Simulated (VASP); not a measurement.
The system is Al15SbN16 (a cell with a defect).

```
Sb Al N
1.0
     6.22600    0.00000    0.00000
    -3.11300    5.39187    0.00000
     0.00000    0.00000    9.96200
Sb Al N
1 15 16
Cartesian
  0.0000 1.7973 0.0843
  0.0000 1.7973 4.7401
  -1.5479 4.4982 -0.0399
  -1.5740 4.4831 5.0045
  3.1130 1.7874 -0.0399
  3.1130 1.8175 5.0045
  1.5479 4.4982 -0.0399
  1.5740 4.4831 5.0045
  1.5952 0.8763 2.6078
  1.5525 0.9009 7.3082
  0.0000 3.6393 2.6078
  0.0000 3.5900 7.3082
  4.6308 0.8763 2.6078
  4.6735 0.9009 7.3082
  3.1130 3.5946 2.4499
  3.1130 3.5946 7.4736
  0.0000 1.7973 2.6494
  0.0000 1.7973 6.7795
  -1.5394 4.5031 1.8675
  -1.5890 4.4745 6.8688
  3.1130 1.7776 1.8675
  3.1130 1.8348 6.8688
  1.5394 4.5031 1.8675
  1.5890 4.4745 6.8688
  1.6308 0.8557 4.4888
  1.6491 0.8452 9.2031
  0.0000 3.6804 4.4888
  0.0000 3.7016 9.2031
  4.5952 0.8557 4.4888
  4.5769 0.8452 9.2031
  3.1130 3.5946 4.3413
  3.1130 3.5946 9.3837
```

Base run:

- Program: VASP 6.6.1
- Functional: r2SCAN
- Potentials or basis: VASP PAW PBE potentials, release 64 (Sb, Al, N)
- Cutoff: 520 eV
- k mesh: 4 × 4 × 2
- Occupations: fermi-dirac, width 0.01 eV
- Spin: no spin polarisation

Its results: band gap on the k mesh 2.00 eV, indirect (least direct gap 2.08 eV); pressure 6.5 GPa; largest force 0.288 eV/Å.

Task: The run is repeated on the same cell with these changes: functional from r2SCAN to PBE; further incar settings from LREAL = Auto; ALGO = Normal; EDIFF = 1e-08; NBANDS = 87 to LREAL = Auto; ALGO = Fast; EDIFF = 1e-06; NBANDS = 87. What comes out?

Result: Band gap on the k mesh 1.72 eV, indirect (least direct gap 1.81 eV); pressure 11.1 GPa; largest force 0.128 eV/Å.

Caveats: spin-orbit coupling is left out, which moves the levels of the heavy elements; the PAW data sets were made with another functional, which shifts forces and pressure a little (some runs).

A k mesh can miss the band edges.

Of two timed runs behind this (inputs of 32 atoms), the shorter took 9.9 min of wall time and the longer 45 min, on one MPI rank of AMD EPYC 7R43 (Zen 3). For example: PBE single point, 9.9 min. Launch command: `mpirun -np 1 vasp_std > vasp.out`. The hosts were shared with other jobs.
